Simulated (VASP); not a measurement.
Here is a VASP 6.6.1 calculation.

File INCAR:

```
SYSTEM = CuO
PREC     = Accurate       ! precision mode
ENCUT    = 520            ! plane-wave cutoff, eV
EDIFF    = 1E-7           ! SCF threshold, eV
ISMEAR   = -1             ! smearing method
SIGMA    = 0.05           ! smearing width, eV
LREAL    = .False.        ! projectors in reciprocal space
LASPH    = .True.         ! aspherical terms in the spheres
NELM     = 80             ! most SCF steps
ALGO     = Normal         ! electronic algorithm
ISIF     = 2              ! what is computed and relaxed
LWAVE    = .False.        ! write WAVECAR
LCHARG   = .True.         ! write CHGCAR
GGA      = PE             ! functional
LELF     = .True.         ! ELF
LVHAR    = .True.       
NBANDS   = 25             ! bands
```

File KPOINTS:

```
regular mesh
0
Gamma
  10 10 5
  0 0 0
```

File POSCAR:

```
CuO
1.0
    2.3446500000     -1.7134000000      0.0000000000
    2.3446500000      1.7134000000      0.0000000000
   -0.8605543552      0.0000000000      5.0594363927
Cu O
2 2
Direct
    0.4968000000      0.0032000000      0.5000000000
    0.0032000000      0.4968000000      0.0000000000
    0.4056000000      0.5714000000      0.7537000000
    0.5714000000      0.4056000000      0.2537000000
```

Potentials or basis: VASP PAW PBE potentials, release 64 (Cu, O).

Launch:

```sh
$ cat potpaw_PBE.64/Cu/POTCAR potpaw_PBE.64/O/POTCAR > POTCAR
$ mpirun -np 1 vasp_std > vasp.out
```

**Question.** What does it give for the largest force?

**Answer.** 0.789 eV/Å.

**Question.** What does it give for the band gap on the k mesh?

**Answer.** None (metal or under the smearing width).

**Question.** What does it give for the pressure?

**Answer.** 6.4 GPa.

Stress tensor (GPa, compression positive):
```
 6.29  0.00 -1.83
 0.00  6.94  0.00
-1.83  0.00  5.84
```

Caveat: the run has no spin polarisation; semilocal functionals often make such compounds metallic where correlation or magnetic order opens a gap, which also shifts bond lengths. With open d or f shells a metallic result of PBE can be an artefact of self-interaction; +U or a hybrid may open a gap.

Timing: the PBE single point behind this (4 atoms in its input) took 2.5 min of wall time on one MPI rank of Intel Xeon Platinum 8488C (Sapphire Rapids). The host was shared with other jobs, which can slow a run.
